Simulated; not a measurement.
**Th2NiC2 (I4/mmm): zero-pressure volume and bulk modulus with BLYP**

One table from this session's results is given with a row withheld; the runs are named, their logs left out.

Program: an electronic-structure code. Level of theory: DFT BLYP, scalar-relativistic, plane waves, PAW. These are calculated values, not measurements.

13 further runs of the same task are left out: 13 set aside as unsound or not needed.

### The structure to begin with

It takes space group I4/mmm (No. 139, tetragonal). Conventional cell: a = 3.772 Å, b = 3.772 Å, c = 12.300 Å, α = 90.00°, β = 90.00°, γ = 90.00°. C (site symmetry 4mm) has 1 Ni at 1.92 Å and 5 Th at 2.44 to 2.67 Å as nearest neighbours. Ni (site symmetry 4/mmm) has 2 C at 1.92 Å as nearest neighbours. Th (site symmetry 4mm) has 5 C at 2.44 to 2.67 Å as nearest neighbours.

Coordinates:

```xyz
5
Lattice="-1.8858 1.8858 6.1498 1.8858 -1.8858 6.1498 1.8858 1.8858 -6.1498" Properties=species:S:1:pos:R:3 pbc="T T T"
C     0.0000    0.0000    1.9179
C     0.0000    0.0000   10.3816
Ni    0.0000    0.0000    0.0000
Th    0.0000    0.0000    4.3539
Th    0.0000    0.0000    7.9456
```

An earlier run at PBE left this cell at 17.497 Å³/atom and 0.00 GPa (8×8×8 mesh), a metal on this mesh, no moment left.

The first run:

input.yaml

```yaml
crystal:
  lattice:
    - [-1.8858469553, 1.8858469553, 6.149795685]
    - [1.8858469553, -1.8858469553, 6.149795685]
    - [1.8858469553, 1.8858469553, -6.149795685]
  atoms:
    - { symbol: C, position: [0.1559353857, 0.1559353857, 0.0] }
    - { symbol: C, position: [0.8440646143, 0.8440646143, 0.0] }
    - { symbol: Ni, position: [0.0, 0.0, 0.0], spin: 0.05 }
    - { symbol: Th, position: [0.3539913541, 0.3539913541, 0.0] }
    - { symbol: Th, position: [0.6460086459, 0.6460086459, 0.0] }
basis:
  ecutwfc: 420
  ecutrho_ratio: 4
kpoints:
  mp_grid: { grid: [8, 8, 8] }
hamiltonian:
  xc: blyp
scf:
  occupations: { method: gaussian, width: 0.05 }
output:
  forces: true
  stress: true
  eigenvalues: true
  populations: true
magnetization:
  spin_polarized: true
relax:
  f_tol: 0.02
  max_steps: 40
  cell: { stress_tol: 0.2, fix: [volume] }
checkpoint:
  read: start.run
  write: ck
  compress: false
  write_wavefunctions: false
  write_every: 100000
```

start.run holds the state of a PBE run on this cell.

On the command line:

```console
> dft run input.yaml --threads 8 --pin off --max-ram 12288MiB --backend cpu --events-out ev --progress --plain --runs-dir out
```

Among the steps run: At the given cell; Stepping to 18.219 Å³/atom; Stepping to 18.343 Å³/atom; Volume × 0.98 of the new zero; Volume × 1.02 of the new zero; Volume × 0.96 of the new zero; Volume × 1.04 of the new zero.

One of the session's tables, all rows but one given; the rest of the session is left out.

| volume (Å³/atom) | energy (meV/atom) | pressure (GPa) |
| --- | --- | --- |
| 17.609 | 11.74 | 5.30 |
| 17.976 | 2.84 | 2.54 |
| 18.343 | 0.00 | -0.02 |
| 18.710 | ? | ? |
| 19.077 | 10.40 | -4.38 |

**Question.** Estimate the row for volume (Å³/atom) = 18.710.

Worked estimate for «energy (meV/atom)». A straight line through the neighbours (18.343, 0.00) and (19.077, 10.40) gives 0.00 + (10.40 − 0.00) × (18.710 − 18.343) / (19.077 − 18.343) = 5.20; a parabola fitted to 3 rows on both sides gives 2.52.

**Answer.** energy (meV/atom): 2.69; pressure (GPa): -2.31. In «energy (meV/atom)» the line misses by +2.51 and the parabola by -0.17.

volume (Å³/atom), energy (meV/atom) and a bar:
```
    17.61       11.7 ##############################
    17.98        2.8 #######
    18.34        0.0 
    18.71        2.7 #######
    19.08       10.4 ###########################
```

Limits of these values: Spin–orbit coupling is left out, though the cell holds Th; in elements this heavy it can shift levels and gaps by tenths of an eV. Warnings in the runs' records: seeded moment not kept.

Wall time of the runs with 5 atoms in the input, where recorded: PBE fixed-volume relaxation, 14 s; BLYP fixed-volume relaxation (7 runs), 19 to 24 s each. They ran on 8 threads of Arm Neoverse V2. This isn't a like-for-like benchmark. The hosts were shared, and the program was a development build.
